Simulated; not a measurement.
# In2SbAs under changes of volume

One of the cells (33.024 Å³/atom); the others are scaled copies at fixed shape and fractional positions:

```
CELL_PARAMETERS angstrom
2.26983 1.31049 7.40137
-2.26983 1.31049 7.40137
0.00000 -2.62098 7.40137
ATOMIC_POSITIONS crystal
Sb 0.62469 0.62469 0.62469
In 0.49513 0.49513 0.49513
In 0.00491 0.00491 0.00491
As 0.12526 0.12526 0.12526
```

The cell comes from a database or a generator and needn't be the stable form of this composition.

| Item | Value |
| --- | --- |
| Program | unnamed code |
| Functional | r2SCAN |
| Potentials or basis | built-in PAW |
| Cutoff | 500 eV (not typed: the program's choice for these potentials) |
| k mesh | 7 × 7 × 7 |
| Occupations | fermi-dirac, width 0.05 eV |
| Spin | no spin polarisation |

```tsv
volume (Å³/atom)	energy over the lowest point (meV/atom)	pressure (GPa)	largest force (eV/Å)
31.043	3.12	1.3	0.077
31.703	0.00	0.2	0.049
32.364	1.23	-0.8	0.038
33.024	?	?	?
33.685	14.83	-2.4	0.049
34.345	26.37	-3.1	0.058
35.006	40.59	-3.7	0.077
```

Q: What does the run at 33.024 Å³/atom give?

A: Energy over the lowest point 6.32 meV/atom; pressure -1.7 GPa; largest force 0.044 eV/Å.

Worked out: A Birch-Murnaghan fit of order 3 (a polynomial in V^(-2/3)) to the other rows has its minimum at 31.84 Å³/atom with B0 = V·E''(V) = 50 GPa and B' = 4.8 at fixed shape and positions, which overstates the stiffness. It gives 6.32 meV/atom at 33.024 Å³/atom, against the run's 6.32, and -dE/dV = -1.7 GPa, against -1.7.

Energies are extrapolated to zero smearing.

Caveats: the PAW data sets come from PBE, with cores solved anew for the run's functional, which leaves a small shift of forces and pressure.

Cost: 7 timed runs behind this (r2SCAN single point; inputs of 4 atoms) took 18 to 27 s of wall time each (median 19 s), on 2 threads of Arm Neoverse V2. Launch command: `dft run input.yaml --threads 2 --pin off --max-ram 5632MiB --backend cpu --events-out ev --progress --plain --runs-dir out`. The hosts were shared, and the program was a development build.
